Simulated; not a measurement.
Crystal: Sr3SnO.

```
Sn Sr O
1.0
     5.12000    0.00000    0.00000
     0.00000    5.12000    0.00000
     0.00000    0.00000    5.12000
Sn Sr O
1 3 1
Direct
  0.00000 0.00000 0.00000
  0.50000 0.50000 0.00000
  0.50000 0.00000 0.50000
  0.00000 0.50000 0.50000
  0.50000 0.50000 0.50000
```

```yaml
Program: an electronic-structure code
Task: relaxation of cell and atoms
Functional: PBE
Potentials_or_basis: built-in PAW
Cutoff: "420 eV (not typed: the program's choice for these potentials)"
k_mesh: 5 × 5 × 5
Occupations: fermi-dirac, width 0.05 eV
Spin: no spin polarisation
```

At the start: volume 26.84 Å³/atom.

Question: Where does the relaxation end?

Answer: It ends after 4 steps and the volume is 27.68 Å³/atom (+3.1 %); space group Pm-3m (No. 221, to 0.05 Å).

The path:
| step | energy change (eV) | largest force (eV/Å) | volume (Å³) |
| --- | --- | --- | --- |
| 1 | 0.0000 | 0.0000 | 134.22 |
| 2 | -0.0086 | 0.0000 | 140.63 |
| 3 | -0.0153 | 0.0000 | 138.40 |
| 4 | -0.0183 | 0.0000 | 138.40 |

Final structure:
```
Sn Sr O
1.0
     5.17259    0.00000    0.00000
     0.00000    5.17259    0.00000
     0.00000    0.00000    5.17259
Sn Sr O
1 3 1
Cartesian
  0.0000 0.0000 0.0000
  2.5863 2.5863 0.0000
  2.5863 0.0000 2.5863
  0.0000 2.5863 2.5863
  2.5863 2.5863 2.5863
```

Caveat: the plane-wave basis is chosen anew once the cell has moved, so the energies of steps on either side of that aren't comparable.

Time and hardware: the PBE cell relaxation behind this (5 atoms in its input) took 11 s (wall time) on 2 threads of Intel Xeon at 2.5 GHz (Skylake/Cascade Lake), with a peak memory of 0.43 GiB. Command: `dft run input.yaml --threads 2 --pin off --max-ram 5632MiB --backend cpu --events-out ev --progress --plain --runs-dir out`. The host was shared with other jobs. The program was a development build.
